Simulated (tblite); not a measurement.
# CaYAlO4 with GFN2-xTB from a Python script

These are simulated results from tblite 0.8.0, not measurements. The cell began as a database structure and was relaxed with r2SCAN in plane waves (unnamed code). It may be hypothetical. All runs are without spin polarisation.

Space group I4mm (No. 107), tetragonal; a = 3.639 Å, c = 11.801 Å in the conventional setting, 11.16 Å³ an atom. Ca is surrounded by 9 O at 2.23–2.59 Å; Y is surrounded by 9 O at 2.23–2.59 Å; Al is surrounded by 6 O at 1.82–2.04 Å; O is surrounded by 1 Al at 2.04 Å and 1 Ca at 2.23 Å and 4 Y at 2.59 Å; O is surrounded by 1 Al at 1.94 Å and 1 Y at 2.23 Å and 4 Ca at 2.59 Å; O is surrounded by 2 Al at 1.82 Å and 2 Y at 2.43 Å and 2 Ca at 2.53 Å.

tblite solves periodic systems at the zone centre alone, so the script builds a cluster of 3×3×1 conventional cells (126 atoms), which folds in a coarse mesh of k points.

Input script:

```python
import json
from ase import Atoms
from ase.build import make_supercell
from ase.units import Bohr, GPa, Hartree
from tblite.interface import Calculator

atoms = Atoms(['Ca', 'Y', 'Al', 'O', 'O', 'O', 'O'],
              cell=[[-1.81946754, 1.81946754, 5.90065584], [1.81946754, -1.81946754, 5.90065584], [1.81946754, 1.81946754, -5.90065584]],
              scaled_positions=[[0.64345986, 0.64345986, 0.0], [0.358748994, 0.358748994, 0.0], [0.00563528, 0.00563528, 0.0], [0.832656763, 0.832656763, 0.0], [0.170008084, 0.170008084, 0.0], [0.99474501, 0.49474501, 0.5], [0.49474501, 0.99474501, 0.5]],
              pbc=True)
cluster = make_supercell(atoms, [[0, 3, 3], [3, 0, 3], [1, 1, 0]])
calc = Calculator('GFN2-xTB', cluster.numbers, cluster.positions / Bohr, lattice=cluster.cell[:] / Bohr, periodic=cluster.pbc)
calc.set('temperature', 0.02 / Hartree)
calc.set('max-iter', 150)
res = calc.singlepoint()
levels = res.get('orbital-energies') * Hartree
nv = round(res.get('orbital-occupations').sum() / 2)
cells = len(cluster) // len(atoms)
out = {'energy_per_cell': res.get('energy') * Hartree / cells, 'homo': levels[nv - 1], 'lumo': levels[nv],
       'stress': (-res.get('virial') * Hartree / cluster.get_volume() / GPa).tolist(), 'charges': res.get('charges')[:len(atoms)].tolist(), 'electrons': 2 * nv / cells}
json.dump(out, open('results.json', 'w'))
for key, value in out.items():
    print(key, value)
```

Command: `python run.py`. It took 40 s on 1 thread of Arm Neoverse V2, on a shared host, peak memory 0.18 GiB.

The log:

```
------------------------------------------------------------
  cycle        total energy    energy error   density error
------------------------------------------------------------
      1     -390.5238267664  -3.9128130E+02   2.6337373E+00
      2     -345.6715548001   4.4852272E+01   1.7991135E+00
      3     -265.9365867998   7.9734968E+01   2.7577362E+00
      4     -412.1266288181  -1.4619004E+02   1.5020047E+00
      5     -440.7511662119  -2.8624537E+01   1.3801839E+00
      6     -433.2943469064   7.4568193E+00   1.3398322E+00
      7     -391.2391034743   4.2055243E+01   1.4435600E+00
      8     -384.3298867303   6.9092167E+00   1.1957167E+00
      9     -404.7176815566  -2.0387795E+01   1.0956942E+00
     10     -399.0732576556   5.6444239E+00   9.8432589E-01
     11     -403.1865681614  -4.1133105E+00   8.9531723E-01
     12     -396.9239993709   6.2625688E+00   8.4975044E-01
     13     -399.4546593568  -2.5306600E+00   7.5863875E-01
     14     -403.8722009125  -4.4175416E+00   7.3512856E-01
     15     -397.5318489595   6.3403520E+00   6.5179124E-01
     16     -404.7696504931  -7.2378015E+00   6.3612720E-01
     17     -402.6077777089   2.1618728E+00   5.8165746E-01
     18     -404.8563773150  -2.2485996E+00   5.5166263E-01
     19     -403.5087695820   1.3476077E+00   5.3843640E-01
     20     -405.0747609197  -1.5659913E+00   5.3368245E-01
     21     -405.2318040464  -1.5704313E-01   5.3544321E-01
     22     -406.3132508476  -1.0814468E+00   5.5276668E-01
     23     -405.6555855346   6.5766531E-01   5.5130262E-01
     24     -404.0492452524   1.6063403E+00   5.1717057E-01
     25     -404.6887633181  -6.3951807E-01   5.1179334E-01
     26     -404.5612999967   1.2746332E-01   5.1349549E-01
     27     -404.9098732312  -3.4857323E-01   5.0185765E-01
     28     -405.8276877411  -9.1781451E-01   4.7846743E-01
     29     -406.3009961415  -4.7330840E-01   4.5460177E-01
     30     -405.7359020048   5.6509414E-01   4.4602936E-01
     31     -409.2189363302  -3.4830343E+00   4.4521768E-01
     32     -409.1444775974   7.4458733E-02   4.4367250E-01
     33     -409.0340530952   1.1042450E-01   4.4264053E-01
     34     -407.7100519062   1.3240012E+00   4.0935178E-01
     35     -410.8836709796  -3.1736191E+00   3.9492042E-01
     36     -413.4112622698  -2.5275913E+00   3.5987427E-01
     37     -413.2963704162   1.1489185E-01   3.4268882E-01
     38     -413.2825111284   1.3859288E-02   3.4256048E-01
     39     -412.4464447975   8.3606633E-01   3.2523407E-01
     40     -413.5370759162  -1.0906311E+00   3.1124138E-01
     41     -414.3199632618  -7.8288735E-01   3.0466847E-01
     42     -414.2502658277   6.9697434E-02   3.0403730E-01
     43     -413.9028879414   3.4737789E-01   2.9753440E-01
     44     -413.9475609678  -4.4673026E-02   2.7517607E-01
     45     -414.8122569929  -8.6469603E-01   2.3019781E-01
     46     -414.7972847538   1.4972239E-02   2.0445902E-01
     47     -414.9907470974  -1.9346234E-01   1.9538455E-01
     48     -414.9904975027   2.4959469E-04   1.9538321E-01
     49     -414.6197916780   3.7070582E-01   1.8806564E-01
     50     -414.8116526648  -1.9186099E-01   1.6894524E-01
[... 5 lines left out ...]
     56     -415.4727201311  -1.5073129E-01   1.3697422E-01
     57     -415.5002709683  -2.7550837E-02   1.3229831E-01
     58     -415.5302230559  -2.9952088E-02   1.2730789E-01
     59     -415.4350389122   9.5184144E-02   1.1762574E-01
     60     -415.8792585896  -4.4421968E-01   1.0982256E-01
     61     -415.8147673515   6.4491238E-02   1.0951696E-01
     62     -415.6095862267   2.0518112E-01   1.1081349E-01
     63     -415.8926034335  -2.8301721E-01   1.0897780E-01
     64     -415.8376237015   5.4979732E-02   1.0844975E-01
     65     -415.8216837381   1.5939963E-02   1.0878785E-01
     66     -415.7749073788   4.6776359E-02   1.1481640E-01
     67     -415.6634610946   1.1144628E-01   1.0853456E-01
     68     -415.7814169344  -1.1795584E-01   1.0715938E-01
     69     -415.7650849373   1.6331997E-02   1.0750250E-01
     70     -415.5765193407   1.8856560E-01   1.0816895E-01
     71     -416.0112046914  -4.3468535E-01   1.0380969E-01
     72     -415.6669328090   3.4427188E-01   1.0525020E-01
     73     -415.9525312258  -2.8559842E-01   9.6157962E-02
     74     -415.9532732579  -7.4203213E-04   9.6035090E-02
     75     -416.0643584224  -1.1108516E-01   9.4423021E-02
     76     -415.8776922548   1.8666617E-01   9.3391434E-02
     77     -416.4011102872  -5.2341803E-01   8.5186048E-02
     78     -416.1295110225   2.7159926E-01   8.8192673E-02
     79     -416.3712263412  -2.4171532E-01   8.4570321E-02
     80     -416.3982851315  -2.7058790E-02   8.3941557E-02
     81     -416.3207941559   7.7490976E-02   8.5867220E-02
     82     -416.4391437705  -1.1834961E-01   8.4877763E-02
     83     -416.4122123475   2.6931423E-02   8.5321740E-02
     84     -416.4240813620  -1.1869015E-02   8.4929193E-02
     85     -416.3525322379   7.1549124E-02   8.6967851E-02
     86     -416.4740138068  -1.2148157E-01   8.5969890E-02
     87     -416.4385263915   3.5487415E-02   8.7863479E-02
     88     -416.5038592191  -6.5332828E-02   8.6374166E-02
     89     -416.5010294768   2.8297423E-03   8.6292431E-02
     90     -416.4976823267   3.3471501E-03   8.6524735E-02
     91     -416.5031313091  -5.4489824E-03   8.6515685E-02
     92     -416.4941101068   9.0212023E-03   8.8430715E-02
     93     -416.5602206059  -6.6110499E-02   8.8133828E-02
     94     -416.5429129027   1.7307703E-02   8.7837873E-02
     95     -416.5077800315   3.5132871E-02   8.9074342E-02
     96     -416.4627196197   4.5060412E-02   9.1109862E-02
     97     -416.6102319078  -1.4751229E-01   8.9144349E-02
     98     -416.6462610558  -3.6029148E-02   8.7687773E-02
     99     -416.6194806951   2.6780361E-02   8.8507336E-02
    100     -416.7370989517  -1.1761826E-01   8.9827167E-02
    101     -416.7386061710  -1.5072193E-03   9.0751748E-02
    102     -416.7787364566  -4.0130286E-02   8.8765773E-02
    103     -416.8210022491  -4.2265793E-02   8.5083045E-02
    104     -416.8356600316  -1.4657782E-02   8.3681554E-02
    105     -416.8428874919  -7.2274603E-03   8.3106289E-02
    106     -416.8038558643   3.9031628E-02   8.3068259E-02
    107     -416.9379017858  -1.3404592E-01   7.8109812E-02
    108     -416.9398222498  -1.9204640E-03   7.7320796E-02
    109     -416.9028782981   3.6943952E-02   7.9146980E-02
    110     -416.9141089370  -1.1230639E-02   7.8371571E-02
    111     -416.9698009717  -5.5692035E-02   7.4871566E-02
    112     -416.9678514395   1.9495322E-03   7.5068510E-02
    113     -416.9639260373   3.9254022E-03   7.6208136E-02
    114     -416.9468368733   1.7089164E-02   7.5922501E-02
    115     -416.9568077866  -9.9709133E-03   7.2950097E-02
    116     -416.9900624193  -3.3254633E-02   7.0983758E-02
    117     -417.0093836074  -1.9321188E-02   6.9710697E-02
    118     -417.0092416286   1.4197881E-04   6.9973937E-02
    119     -417.0093801968  -1.3856821E-04   7.0174807E-02
    120     -417.0218043550  -1.2424158E-02   7.0168137E-02
    121     -417.0532529299  -3.1448575E-02   6.7591209E-02
    122     -417.0532810904  -2.8160462E-05   6.7591439E-02
    123     -417.0641916156  -1.0910525E-02   7.0088011E-02
    124     -416.8819845684   1.8220705E-01   6.5917020E-02
    125     -416.9819958554  -1.0001129E-01   6.5874392E-02
    126     -416.9931469645  -1.1151109E-02   6.5869477E-02
    127     -417.0153961513  -2.2249187E-02   6.7298693E-02
    128     -416.8291359999   1.8626015E-01   6.4716485E-02
    129     -416.8178650211   1.1270979E-02   6.6402068E-02
    130     -416.8150034269   2.8615942E-03   6.7349377E-02
    131     -416.8063891619   8.6142650E-03   6.7219115E-02
    132     -416.7883736295   1.8015532E-02   6.7982003E-02
    133     -416.7927520305  -4.3784011E-03   6.8391751E-02
    134     -416.6959276116   9.6824419E-02   6.8683841E-02
    135     -416.7084156029  -1.2487991E-02   6.8958551E-02
    136     -416.7087330647  -3.1746171E-04   6.8265217E-02
    137     -416.7269022304  -1.8169166E-02   6.9034471E-02
    138     -416.5992642855   1.2763794E-01   6.7117137E-02
    139     -416.6220248665  -2.2760581E-02   6.6755452E-02
    140     -416.5998635601   2.2161306E-02   6.6749801E-02
    141     -416.5438728907   5.5990669E-02   6.8207777E-02
    142     -416.5733216338  -2.9448743E-02   6.7508354E-02
    143     -416.5617897525   1.1531881E-02   6.6143292E-02
    144     -416.5312531116   3.0536641E-02   6.2760647E-02
    145     -416.5069204343   2.4332677E-02   6.3522651E-02
    146     -416.4007613251   1.0615911E-01   6.3521858E-02
    147     -416.4829878574  -8.2226532E-02   6.3716287E-02
    148     -416.2111774921   2.7181037E-01   6.5553855E-02
    149     -416.2314738141  -2.0296322E-02   6.5428330E-02
    150     -416.2064756946   2.4998120E-02   6.5258741E-02
------------------------------------------------------------

 total:                                  39.566 sec
tblite.exceptions.TBLiteRuntimeError: SCF not converged in 150 cycles
```

The self-consistent cycle didn't converge within its limit, so this run gives no property of the crystal.

xTB was fitted mostly to molecules, and a small cluster samples few k points, so gaps, pressures and kinks along a curve can be far from a solid's.

The runs are scalar-relativistic, without spin-orbit coupling.
